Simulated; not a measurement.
**WP2**

Computed with an electronic-structure code (plane waves, PAW, 420 eV cutoff): PBE with spin–orbit coupling, two-component spinors, Γ-centred 10×10×6 mesh, 0.05 eV Gaussian smearing; PAW files: the program's generated set soft_2.

```xyz
6
Lattice="1.5939 -5.6094 0.0000 1.5939 5.6094 0.0000 0.0000 0.0000 4.9996" Properties=species:S:1:pos:R:3 pbc="T T T"
P     1.5939   -0.7816    1.9134
P     1.5939    0.7816    4.4132
P     1.5939   -2.2649    3.5006
P     1.5939    2.2649    1.0008
W     1.5939   -4.5620    2.5003
W     1.5939    4.5620    0.0005
```

The chain of runs began from a cell as deposited in COD, expanded in volume.

Cell and atoms are those of this level's equilibrium.

The cell has space group Cmc2_1 (read at 0.01 Å). In it the stress is -0.01, -0.01, -0.01, 0.00, 0.00, 0.00 GPa and the largest force component 0.002 eV/Å. Each change below starts from this cell, without further relaxation. Stress is in GPa, positive in compression, in the order xx, yy, zz, yz, xz, xy; energies are counted from the cell above and are free energies with the smearing's entropy, which match forces and stress in a metal.

Question: A single strain component, atoms carried along, gave the stress 0.08, 0.28, 0.28, -5.38, 0.00, 0.00. Which component, and about how large?

Answer: An engineering strain of 3 % in yz; the energy changes by 45.1 meV per cell.

The response is almost purely yz shear, and its sign under the stated convention identifies a positive strain. The energy rise agrees with the work done by a shear stress growing nearly linearly from zero, so the deformation is still close to harmonic. The mirror plane normal to x survives this strain and forbids xz and xy stresses. The glide operation reverses the shear, so the small normal stresses can only be of even order in it.

The stiffness probably reflects directional W d–P p bonding together with short P–P bonds lying diagonally in the yz plane. Shear stretches one glide-related set of these P–P bonds and compresses the other. Because compression costs more than equal stretching, an outward push remains, consistent with the positive normal stresses. Symmetry also allows the atoms to shift within the mirror planes in response to this shear, so the fully relaxed crystal should be softer than the stress here implies.

Of two timed runs behind this (inputs of 6 atoms), the shorter took 65 s of wall time and the longer 4.1 min, on 4 threads of Arm Neoverse V2. Among them: PBE single point with spin-orbit coupling, 65 s. Launch command: `dft run input.yaml --threads 4 --pin off --max-ram 7168MiB --backend cpu --events-out ev --progress --plain --runs-dir out`. The hosts were shared, and the program was a development build.
